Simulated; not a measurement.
**Run on GdBi (Fm-3m) — spin–orbit coupling in one pass over the collinear state, moments along [001]**

Theory: DFT, PBE, all-electron LAPW, Dirac equation with spin-orbit coupling.

Command: `dft run input.yaml --threads 3 --pin off --max-ram 6144MiB --backend cpu --events-out ev --progress --plain --runs-dir out`

The folder start holds the state saved by an earlier run of the same cell (collinear, scalar-relativistic); this run solves the spinor bands once in its potential and doesn't iterate.

```yaml
crystal:
  lattice:
    - [0.0, 3.1941487437, 3.1941487437]
    - [3.1941487437, 0.0, 3.1941487437]
    - [3.1941487437, 3.1941487437, 0.0]
  atoms:
    - { symbol: Gd, position: [0.0, 0.0, 0.0], spin: 7.0, spin_axis: [0.0, 0.0, 1.0] }
    - { symbol: Bi, position: [0.5, 0.5, 0.5] }
magnetization:
  noncollinear: true
  spin_orbit: true
kpoints:
  mp_grid: { grid: [7, 7, 7] }
scf:
  occupations: { method: fermi_dirac, width: 0.025 }
hamiltonian:
  xc: pbe
  pseudopotentials: { kind: all_electron, lapw: { basis_error: 0.00025 } }
output:
  eigenvalues: false
  hubbard: { sites: [{ species: Gd, l: f }] }
checkpoint:
  read: start
  post_process_only: true
```

The program prints:

```
Warning: checkpoint.read: spin treatment differs: saved collinear, current noncollinear; the saved charge density seeds this run and the saved magnetisation is carried along the axis that this deck's starting moments share; the saved density holds an absolute magnetisation of 7.5e0 μB; saved orbitals and DFT+U occupations are not carried
Warning: checkpoint.read: magnetization.spin_orbit differs: this deck has the coupling, and the saved state was converged under scalar relativity for Gd, Bi (and on the j-weighted average for any other species). The pass solves this deck's Hamiltonian once at the saved density, which is not self-consistent under the coupling. Its levels lack that density's response to the spin–orbit term and to th …
settings of this run that can trade accuracy for cost: output.eigenvalues: false. Do not mix this run's numbers with those of runs without the same settings; the input reference describes each key
Gd: projections on atomic orbitals take those of the free atom 1s2 2s2 2p6 3s2 3p6 3d10 4s2 4p6 4d10 4f7 5s2 5p6 5d1 6s2, of charge +0.00 (hamiltonian.pseudopotentials.projection_atoms)
Bi: projections on atomic orbitals take those of the free atom 1s2 2s2 2p6 3s2 3p6 3d10 4s2 4p6 4d10 4f14 5s2 5p6 5d10 6s2 6p3, of charge +0.00 (hamiltonian.pseudopotentials.projection_atoms)
LAPW: plane waves up to 7.806 Å⁻¹, error target 2.5e-4 eV per atom; Dirac's equation on spinors; Gd in spheres of 1.621 Å, 34 of its electrons in bands; Bi in spheres of 1.574 Å, 37 of its electrons in bands (how accurate: hamiltonian.pseudopotentials.lapw.basis_error, Limitations)
Engine: dft
Pseudopotentials: kind: all_electron
Pseudopotential: Gd, LAPW, valence charge 34, lapw/all_electron/dirac/gaussian/Gd, Dirac's equation, gaussian nucleus
Pseudopotential: Bi, LAPW, valence charge 37, lapw/all_electron/dirac/gaussian/Bi, Dirac's equation, gaussian nucleus
Functional definition: PBE
  parameter kappa = 0.804
  parameter beta = 0.06672455060314922
  exchange = pbe_x(kappa = kappa, mu = beta*pi^2/3)
  correlation = pbe_c(beta = beta)
Crystal: 2 atoms, lattice volume = 65.177 Å³
Basis set: ecut = 232.16114724176492 eV, 531 PW (Γ), exchange–correlation at level 2
Bands: 86, of which v1, the nominal top of the filled ones, is band 71 counted from 1 (70 counted from 0)
Symmetry: 8 space group operations + 8 with time reversal
Magnetic group: BNS 139.537 (UNI 1197), of the structure as read, at distance tolerance 4.0e-5 Å
k-points: 40 of 343 (time reversal used)
Non-local potential: Gd, projectors of the file, none
Non-local potential: Bi, projectors of the file, none
Initial density: read from a saved state, or passed on in memory by an earlier SCF of this step, an earlier step, the calling program or the single point that the run made first
Starting moments: Σ|m| = 7 μB on 1 of 2 sites; this step starts from the density that it was given
Initial wavefunctions: plane waves of lowest kinetic energy (no species holds an atomic orbital)
Functional: x = pbe(κ = 0.804, μ = 0.2195149727645171), c = pbe(β = 0.06672455060314922)
NSCF: frozen V_eff on 40 k-points
the basis was enlarged: its passes take 3.7 MiB over the memory plan, 3 of 3 planned eigensolver slots
SCF 1: post-processed at a frozen density that is not taken as self-consistent under this run
WARN: this state was not checked for a lower one beside it: the run's test of it (scf.lower_state_search) could not run behind this SCF: none is made under non-collinear spin (noncollinear)
post-processed at a frozen density that is not taken as self-consistent under this run (a non-self-consistent diagonalisation pass)
Frozen density: not held to its close: it was read across a difference from the run that saved it, as the warnings at the start of the run say
Magnetization: |M| = 6.9115 μB,  M = (-0.0000, +0.0000, +6.9115) μB
Absolute magnetization: 7.0149 μB (∫|m|)
  site 0: m = (+0.0000, +0.0000, +6.9017) μB, |m| = 6.9017 μB  (R = 1.62 Å)
  site 1: m = (+0.0000, +0.0000, -0.0489) μB, |m| = 0.0489 μB  (R = 1.57 Å)
Free energy (F): not given: this pass's two estimates of its total disagree by 1.919e0 eV and its dr2_mag is 8.854e-4 eV, 1.920e0 eV together, over the energy gate of 1.000e-4 eV (scf.convergence.dr2_threshold). Run an SCF of this deck for it, without checkpoint.post_process_only or, of a chain, under workflow.steps: [scf]
Harris-Foulkes:  -894029.190754 eV
Entropy (-TS):   -0.004156 eV (-2.078 meV/atom)
Fermi energy:    14.396535 eV
--- Occupation matrices: 1 shell (Löwdin-built; ε = 2.00e-2, provisional) ---
  Gd0 f_4F: site group Oh (m-3m)
  Gd0 f_4F spinor Tr n = 7.1794  λ = 0.003 0.009 0.013 0.015 0.022 0.032 0.089 0.999 0.999 0.999 1.000 1.000 1.000 1.000  [6× z3 0.17 (T2u 0.47) G3/2u(0.51) | x(x2-3y2) 0.47 (T1u 0.82) G3/2u(0.86) | 7× x(x2-3y2) 0.14 (T2u 0.43) G3/2u(0.58)]
  Tr n, λ and their labels are of the run-group-symmetrised matrices; stabiliser: 16 of 96 elements of G0×{1,Θ} (closed), max defect 3.7e-15 at τ = 4.2e-3
settings of this run that can trade accuracy for cost: output.eigenvalues: false. Do not mix this run's numbers with those of runs without the same settings; the input reference describes each key
```

Site moments (μB): Gd1 (0.00, 0.00, 6.90); Bi2 (0.00, 0.00, -0.05). Cell moment 6.91 μB.

Without U a semilocal functional puts the f levels too near the Fermi level, which can change moments and the order of magnetic states; site and cell moments are spin moments. In at least one run the program's final test of stability wasn't made or came to no verdict. With open f shells a run can end in a state that isn't the lowest. The magnetic state is the one that this cell and start allow. It needn't be the compound's measured order, which may need a larger cell or be absent.

It took 35 s on 3 threads of Arm Neoverse V1, with other jobs on the host, peak memory 1 GiB.
